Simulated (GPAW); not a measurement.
# SiC (Moissanite 3C) (F-43m) in GPAW: notebook, part 2 of 2

GPAW 26.7.0. The steps go on from the part before.

### Step 5. Relaxation of cell and atoms, PBE+D4

run.py

```python
from ase.calculators.mixing import SumCalculator
from ase.filters import FrechetCellFilter
from ase.io import read, write
from ase.optimize import BFGS
from dftd4.ase import DFTD4
from gpaw import GPAW, PW

atoms = read('POSCAR')

calc = GPAW(mode=PW(800),
            xc='PBE',
            kpts={'size': (10, 10, 10), 'gamma': True},
            occupations={'name': 'fermi-dirac', 'width': 0.05},
            nbands=11,
            convergence={'density': 1e-05, 'forces': 0.0001},
            maxiter=150,
            txt='gpaw.txt')
atoms.calc = SumCalculator([calc, DFTD4(method='pbe')])
opt = BFGS(FrechetCellFilter(atoms), trajectory='relax.traj', logfile='-')
done = opt.run(fmax=0.01, steps=40)
calc.write('gs.gpw')
write('result.traj', atoms)
print('Converged:', done)
print('Cell:', atoms.cell.cellpar().round(4))
print('Volume:', round(atoms.get_volume(), 4))
print(atoms.get_scaled_positions().round(5))
```

POSCAR

```
SiC
1.0
    0.0000000000      2.1790000000      2.1790000000
    2.1790000000      0.0000000000      2.1790000000
    2.1790000000      2.1790000000      0.0000000000
Si C
1 1
Direct
    0.0000000000      0.0000000000      0.0000000000
    0.7500000000      0.7500000000      0.7500000000
```

Potentials or basis: GPAW PAW data sets (gpaw-data 1.2.1), pw.

The run is started by

```
> OMP_NUM_THREADS=1 python run.py
```

gpaw.txt:

```text
__  _  _
 | _ |_)|_||  |
 |__||  | ||/\| - 26.7.0

Input parameters:
  mode=PW(ecut=800.0),
  convergence={'density': 1e-05, 'forces': 0.0001},
  kpts=MonkhorstPack(size=(10, 10, 10), gamma=True),
  maxiter=150,
  nbands=11,
  occupations=Occupations(name='fermi-dirac', width=0.05),
  xc=XC(name='PBE')

Diagonalizing LCAO Hamiltonian
Converting LCAO to pw mode

                 C

       Si

Atoms  # Å, Bohr magnetons
|   | symbol |        x |        y |        z |    initial magnetic moments |
|---|--------|----------|----------|----------|-----------------------------|
| 0 |     Si | 0.000000 | 0.000000 | 0.000000 | ( 0.0000,  0.0000,  0.0000) |
| 1 |      C | 3.268500 | 3.268500 | 3.268500 | ( 0.0000,  0.0000,  0.0000) |

Unit cell  # Å
| periodic |        x |        y |        z |  lengths |    angles |
|----------|----------|----------|----------|----------|-----------|
|      yes | 0.000000 | 2.179000 | 2.179000 | 3.081571 | 60.000000 |
|      yes | 2.179000 | 0.000000 | 2.179000 | 3.081571 | 60.000000 |
|      yes | 2.179000 | 2.179000 | 0.000000 | 3.081571 | 60.000000 |

Number of symmetries: 24
Symmetry operations  # r_c * U_cc + t_c -> r_c
|    | kind |            matrix            |
|----|------|------------------------------|
|  0 |  E   |  1, 0, 0,  0, 1, 0,  0, 0, 1 |
|  1 |  σ   |  1, 0, 0,  0, 0, 1,  0, 1, 0 |
|  2 |  σ   |  1, 0,-1,  0, 1,-1,  0, 0,-1 |
|  3 |  C3  |  1, 0,-1,  0, 0,-1,  0, 1,-1 |
|  4 |  C3  |  1,-1, 0,  0,-1, 1,  0,-1, 0 |
|  5 |  σ   |  1,-1, 0,  0,-1, 0,  0,-1, 1 |
|  6 |  σ   |  0, 1, 0,  1, 0, 0,  0, 0, 1 |
|  7 |  C3  |  0, 1, 0,  0, 0, 1,  1, 0, 0 |
|  8 |  C2  |  0, 1,-1,  1, 0,-1,  0, 0,-1 |
|  9 |  S4  |  0, 1,-1,  0, 0,-1,  1, 0,-1 |
| 10 |  C3  |  0, 0, 1,  1, 0, 0,  0, 1, 0 |
| 11 |  σ   |  0, 0, 1,  0, 1, 0,  1, 0, 0 |
| 12 |  S4  |  0, 0,-1,  1, 0,-1,  0, 1,-1 |
| 13 |  C3  |  0, 0,-1,  0, 1,-1,  1, 0,-1 |
| 14 |  S4  |  0,-1, 1,  1,-1, 0,  0,-1, 0 |
| 15 |  C2  |  0,-1, 1,  0,-1, 0,  1,-1, 0 |
| 16 |  C3  |  0,-1, 0,  1,-1, 0,  0,-1, 1 |
[... 194 lines left out ...]
Stress tensor  # eV/Ang^3
|         x |         y |         z |
|-----------|-----------|-----------|
| -0.028153 |  0.000000 |  0.000000 |
|  0.000000 | -0.028153 |  0.000000 |
|  0.000000 |  0.000000 | -0.028153 |

Forces  # eV/Ang
|       x |        y |       z |
|---------|----------|---------|
| 0.00000 |  0.00000 | 0.00000 |  # Si   0
| 0.00000 | -0.00000 | 0.00000 |  # C    1

Diagonalizing LCAO Hamiltonian
Converting LCAO to pw mode

                 C

       Si

Atoms  # Å, Bohr magnetons
|   | symbol |         x |         y |         z |    initial magnetic moments |
|---|--------|-----------|-----------|-----------|-----------------------------|
| 0 |     Si | -0.000000 | -0.000000 | -0.000000 | ( 0.0000,  0.0000,  0.0000) |
| 1 |      C |  3.268941 |  3.268941 |  3.268941 | ( 0.0000,  0.0000,  0.0000) |

Unit cell  # Å
| periodic |        x |        y |        z |  lengths |    angles |
|----------|----------|----------|----------|----------|-----------|
|      yes | 0.000000 | 2.179294 | 2.179294 | 3.081987 | 60.000000 |
|      yes | 2.179294 | 0.000000 | 2.179294 | 3.081987 | 60.000000 |
|      yes | 2.179294 | 2.179294 | 0.000000 | 3.081987 | 60.000000 |

Number of symmetries: 6
Symmetry operations  # r_c * U_cc + t_c -> r_c
|   | kind |            matrix            |
|---|------|------------------------------|
| 0 |  E   |  1, 0, 0,  0, 1, 0,  0, 0, 1 |
| 1 |  σ   |  1, 0, 0,  0, 0, 1,  0, 1, 0 |
| 2 |  σ   |  0, 1, 0,  1, 0, 0,  0, 0, 1 |
| 3 |  C3  |  0, 1, 0,  0, 0, 1,  1, 0, 0 |
| 4 |  C3  |  0, 0, 1,  1, 0, 0,  0, 1, 0 |
| 5 |  σ   |  0, 0, 1,  0, 1, 0,  1, 0, 0 |
[... 187 lines left out ...]
Stress tensor  # eV/Ang^3
|         x |         y |         z |
|-----------|-----------|-----------|
| -0.027571 | -0.000000 | -0.000000 |
| -0.000000 | -0.027571 | -0.000000 |
| -0.000000 | -0.000000 | -0.027571 |

Forces  # eV/Ang
|       x |       y |       z |
|---------|---------|---------|
| 0.00000 | 0.00000 | 0.00000 |  # Si   0
| 0.00000 | 0.00000 | 0.00000 |  # C    1

Interpolating wave functions to new cell

                 C

       Si

Atoms  # Å, Bohr magnetons
|   | symbol |        x |        y |        z |    initial magnetic moments |
|---|--------|----------|----------|----------|-----------------------------|
| 0 |     Si | 0.000000 | 0.000000 | 0.000000 | ( 0.0000,  0.0000,  0.0000) |
| 1 |      C | 3.269944 | 3.269944 | 3.269944 | ( 0.0000,  0.0000,  0.0000) |

Unit cell  # Å
| periodic |        x |        y |        z |  lengths |    angles |
|----------|----------|----------|----------|----------|-----------|
|      yes | 0.000000 | 2.179963 | 2.179963 | 3.082933 | 59.999999 |
|      yes | 2.179963 | 0.000000 | 2.179963 | 3.082933 | 59.999999 |
|      yes | 2.179963 | 2.179963 | 0.000000 | 3.082933 | 59.999999 |

Number of symmetries: 6
Symmetry operations  # r_c * U_cc + t_c -> r_c
|   | kind |            matrix            |
|---|------|------------------------------|
| 0 |  E   |  1, 0, 0,  0, 1, 0,  0, 0, 1 |
| 1 |  σ   |  1, 0, 0,  0, 0, 1,  0, 1, 0 |
| 2 |  σ   |  0, 1, 0,  1, 0, 0,  0, 0, 1 |
| 3 |  C3  |  0, 1, 0,  0, 0, 1,  1, 0, 0 |
| 4 |  C3  |  0, 0, 1,  1, 0, 0,  0, 1, 0 |
| 5 |  σ   |  0, 0, 1,  0, 1, 0,  1, 0, 0 |
[... 133 lines left out ...]
SCF iterations
|iter     | |      energy | eigst |  dens |force |
|---------|-|-------------|-------|-------|------|
|iter:   1| |  -14.980990 | -4.24 |       |      |
|iter:   2| |  -14.980990 | -7.91c| -3.36 |      |
|iter:   3| |  -14.980986c| -6.15 | -3.40 |      |
|iter:   4| |  -14.980986c| -7.80c| -4.01 |      |
|iter:   5| |  -14.980986c| -7.59c| -4.48 |      |
|iter:   6| |  -14.980986c| -8.45c| -5.18c|      |
|iter:   7| |  -14.980986c| -9.19c| -6.30c|-6.51c|
[... 41 lines left out ...]
Stress tensor  # eV/Ang^3
|         x |         y |         z |
|-----------|-----------|-----------|
| -0.026251 | -0.000000 | -0.000000 |
| -0.000000 | -0.026251 | -0.000000 |
| -0.000000 | -0.000000 | -0.026251 |

Forces  # eV/Ang
|        x |        y |        z |
|----------|----------|----------|
|  0.00000 |  0.00000 |  0.00000 |  # Si   0
| -0.00000 | -0.00000 | -0.00000 |  # C    1

# Writing to gs.gpw (mode='')
```

stdout:

```text
Step          Energy          fmax
BFGS:    0      -15.638668        0.018894
BFGS:    1      -15.638705        0.013121
BFGS:    2      -15.638736        0.000021
Converged: True
Cell: [ 3.0829  3.0829  3.0829 60.     60.     60.    ]
Volume: 20.7194
[[0.   0.   0.  ]
 [0.75 0.75 0.75]]
```

What came out:

```yaml
Free_energy: -15.6387 eV
Relaxed_volume: 10.36 Å³/atom
Relaxed_cell: a = 3.083 Å, b = 3.083 Å, c = 3.083 Å, α = 60.00°, β = 60.00°, γ = 60.00°
Space_group_after_relaxing_to_0.05_Å: F-43m (No. 216)
Energy_gained_by_relaxing: 0.0 meV/atom
Ionic_steps: 3
Pressure_after_relaxing: 0.0 GPa
Band_gap_on_the_k_mesh: 1.35 eV, indirect (least direct gap 4.54 eV)
Dispersion_energy_per_atom: -0.329 eV
```

Final structure:
```
Si C
1.0
     0.00000    2.17996    2.17996
     2.17996    0.00000    2.17996
     2.17996    2.17996    0.00000
Si C
1 1
Direct
  0.00000 0.00000 0.00000
  0.75000 0.75000 0.75000
```

Levels at points of the mesh, in eV from the valence-band top:
```tsv
k point	band 1	band 2	band 3	band 4	band 5	band 6	band 7
(0.00, 0.00, 0.00)	-15.40	0.00	0.00	0.00	6.24	7.29	7.29
(0.50, 0.00, 0.00)	-11.84	-8.54	-1.05	-1.05	5.42	7.21	7.21
(0.50, 0.50, 0.00)	-10.39	-7.80	-3.19	-3.19	1.35	4.31	14.01
(0.50, 0.50, 0.50)	-11.84	-8.54	-1.05	-1.05	5.42	7.21	7.21
```

Caveat: the real-space grid changes only in steps as the cell moves.

### Step 6. Relaxation of cell and atoms, PBEsol+D3(BJ)

run.py

```python
from ase import Atoms
from ase.calculators.mixing import SumCalculator
from ase.filters import FrechetCellFilter
from ase.io import write
from ase.optimize import BFGS
from dftd3.ase import DFTD3
from gpaw import GPAW, PW, setup_paths

setup_paths.insert(0, '.')

atoms = Atoms(['Si', 'C'],
              cell=[[0.0, 2.179, 2.179],
                    [2.179, 0.0, 2.179],
                    [2.179, 2.179, 0.0]],
              scaled_positions=[[0.0, 0.0, 0.0],
                                [0.75, 0.75, 0.75]],
              pbc=True)

calc = GPAW(mode=PW(800),
            xc='PBEsol',
            kpts={'size': (10, 10, 10), 'gamma': True},
            occupations={'name': 'fermi-dirac', 'width': 0.05},
            nbands=11,
            convergence={'density': 1e-05, 'forces': 0.0001},
            maxiter=150,
            txt='gpaw.txt')
atoms.calc = SumCalculator([calc, DFTD3(method='pbesol', damping='d3bj')])
opt = BFGS(FrechetCellFilter(atoms), trajectory='relax.traj', logfile='-')
done = opt.run(fmax=0.01, steps=40)
calc.write('gs.gpw')
write('result.traj', atoms)
print('Converged:', done)
print('Cell:', atoms.cell.cellpar().round(4))
print('Volume:', round(atoms.get_volume(), 4))
print(atoms.get_scaled_positions().round(5))
```

Potentials or basis: PAW data sets generated in the run's folder for this functional, pw.

The run is started by

```
> gpaw-setup -f PBEsol C Si
> OMP_NUM_THREADS=1 python run.py
```

Hardware: 1 thread of Intel Xeon Platinum 8488C (Sapphire Rapids), shared host.

Results (log left out):

* Free energy: -16.3480 eV
* Relaxed volume: 10.22 Å³/atom
* Relaxed cell: a = 3.069 Å, b = 3.069 Å, c = 3.069 Å, α = 60.00°, β = 60.00°, γ = 60.00°
* Space group after relaxing (to 0.05 Å): F-43m (No. 216)
* Energy gained by relaxing: 0.9 meV/atom
* Ionic steps: 3
* Pressure after relaxing: 0.0 GPa
* Band gap on the k mesh: 1.23 eV, indirect (least direct gap 4.46 eV)
* Dispersion energy per atom: -0.245 eV

Step by step:
| step | energy change (eV) | largest force (eV/Å) | pressure (GPa) | volume (Å³) |
| --- | --- | --- | --- | --- |
| 1 | 0.0000 | 0.0000 | -2.80 | 20.69 |
| 2 | -0.0011 | 0.0000 | -1.95 | 20.61 |
| 3 | -0.0019 | 0.0000 | 0.02 | 20.43 |

Final structure:
```yaml
crystal:
  lattice:
    - [0.00000, 2.16985, 2.16985]
    - [2.16985, 0.00000, 2.16985]
    - [2.16985, 2.16985, 0.00000]
  atoms:
    - { symbol: Si, position: [0.00000, 0.00000, 0.00000] }
    - { symbol: C, position: [0.75000, 0.75000, 0.75000] }
```

Levels at points of the mesh, in eV from the valence-band top:
```
           k point  band 1  band 2  band 3  band 4  band 5  band 6  band 7
(0.00, 0.00, 0.00)  -15.53    0.00    0.00    0.00    6.37    7.33    7.33
(0.50, 0.50, 0.00)  -10.40   -7.88   -3.24   -3.24    1.23    4.24   14.10
(0.50, 0.50, 0.50)  -11.88   -8.68   -1.06   -1.06    5.49    7.19    7.19
```

Caveat: the real-space grid changes only in steps as the cell moves.

### Step 7. Summary

```tsv
task	level	potentials or basis	cell	smearing	optimizer	fmax	max steps	convergence	gap on the mesh (eV)	pressure (GPa)	relaxed volume (Å³/atom)
single point	PBE	GPAW PAW data sets (gpaw-data 1.2.1), pw	as given	gaussian 0.027 eV	-	-	-	-	1.35	4.5	-
single point	PBE	GPAW PAW data sets (gpaw-data 1.2.1), pw	as given	gaussian 0.028 eV	-	-	-	-	1.35	4.5	-
relaxation of cell and atoms	PBE+D3(BJ)	GPAW PAW data sets (gpaw-data 1.2.1), pw	relaxed	fermi-dirac 0.05 eV	BFGS	0.01 eV/Å	40	density=1e-05 forces=0.0001	1.35	-0.1	-
relaxation of cell and atoms	PBE+D4	GPAW PAW data sets (gpaw-data 1.2.1), pw	relaxed	fermi-dirac 0.05 eV	BFGS	0.01 eV/Å	40	density=1e-05 forces=0.0001	1.35	0.0	10.36
relaxation of cell and atoms	PBEsol+D3(BJ)	PAW data sets generated in the run's folder for this functional, pw	relaxed	fermi-dirac 0.05 eV	BFGS	0.01 eV/Å	40	density=1e-05 forces=0.0001	1.23	0.0	10.22
```

Alike in all rows: no spin polarisation; k mesh 10 × 10 × 10; cutoff (eV) 800.

Caveats: the real-space grid changes only in steps as the cell moves (some runs); the relaxation stopped at its first step, so nothing moved (some runs).

Total energies depend on the potentials used, so only differences within one code and one set of settings carry meaning.

### Step 8. Comparison with measurements

Step 2. A measured gap of SiC is 2.4 eV (indirect; quoted in “Insight into the structural, elastic and electronic properties of a new orthorhombic 6O-SiC polytype”, 2020, pmc:7200658); the calculated 1.35 eV misses it by -1.05 eV. The value is that of PBE on a finite k mesh, which can miss the band edges, without temperature or zero-point motion. Semilocal functionals fall short of measured gaps as a rule.

Step 3. Measured gap of SiC: 2.4 eV (indirect; quoted in “Insight into the structural, elastic and electronic properties of a new orthorhombic 6O-SiC polytype”, 2020, pmc:7200658). This calculation gives 1.35 eV (-1.05 eV). The value is that of PBE on a finite k mesh, which can miss the band edges, without temperature or zero-point motion. Semilocal functionals fall short of measured gaps as a rule.
